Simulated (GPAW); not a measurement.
Runs of GPAW 26.7.0 on NbRu. The structure is cubic, space group Pm-3m (No. 221). Conventional cell: a = 3.184 Å, b = 3.184 Å, c = 3.184 Å, α = 90.00°, β = 90.00°, γ = 90.00°. Ru (site symmetry m-3m) has 8 Nb at 2.76 Å as nearest neighbours. Nb (site symmetry m-3m) has 8 Ru at 2.76 Å as nearest neighbours. 

```csv
task,level,potentials or basis,U,smearing,smearing order,k mesh for the DOS,dos width,gap on the mesh (eV),pressure (GPa)
density of states,revPBE+D3(BJ)+U,"the program's PAW data sets (release 1.2.1) made for this functional, pw","Nb d U = 6 eV, Ru d U = 3 eV",methfessel-paxton 0.2 eV,1,12 × 12 × 12,0.1 eV,none,-6.3
single point,LDA,"the program's PAW data sets (release 1.2.1) made for this functional, pw",-,gaussian 0.05 eV,-,-,-,none,-15.3
density of states,PBEsol+U,"PAW data sets generated in the run's folder for this functional, pw","Nb d U = 6.2 eV, Ru d U = 7 eV",gaussian 0.05 eV,-,12 × 12 × 12,0.05 eV,none,1.2
single point,RPBE,"the program's PAW data sets (release 1.2.1) made for this functional, pw",-,gaussian 0.05 eV,-,-,-,none,(a)
electron localisation function,revPBE+D3(BJ)+U,"the program's PAW data sets (release 1.2.1) made for this functional, pw","Nb d U = 2 eV, Ru d U = 5.3 eV",methfessel-paxton 0.1 eV,1,-,-,none,(b)
```

Alike in all rows: no spin polarisation; cell as given; k mesh 8 × 8 × 8; cutoff (eV) 600.

Q: Fill in the values left out.

A: (a) 0.8; (b) -11.2.

Caveats: U without spin polarisation on a metal has little footing (some runs); the U is typed as a test and isn't derived for this compound (some runs); this smearing can pin the Fermi level at a band edge (some runs); pairwise dispersion overbinds metals, which lowers pressure and volume (some runs); so large a pressure means that the cell lies far from this level's equilibrium, or that cutoff or potentials fall short (some runs).

A k mesh can miss the band edges, and the runs leave out spin-orbit coupling on Nb, Ru.

A gap of «none» marks a metal or a gap under the smearing width.

Timing: 5 timed runs behind this (inputs of 2 atoms) needed 22 to 63 s of wall time each (median 28 s), on one thread of Arm Neoverse V1. For example: LDA single point, 22 s; RPBE single point, 24 s. Each time covers all that its run computed. The hosts were shared with other jobs.
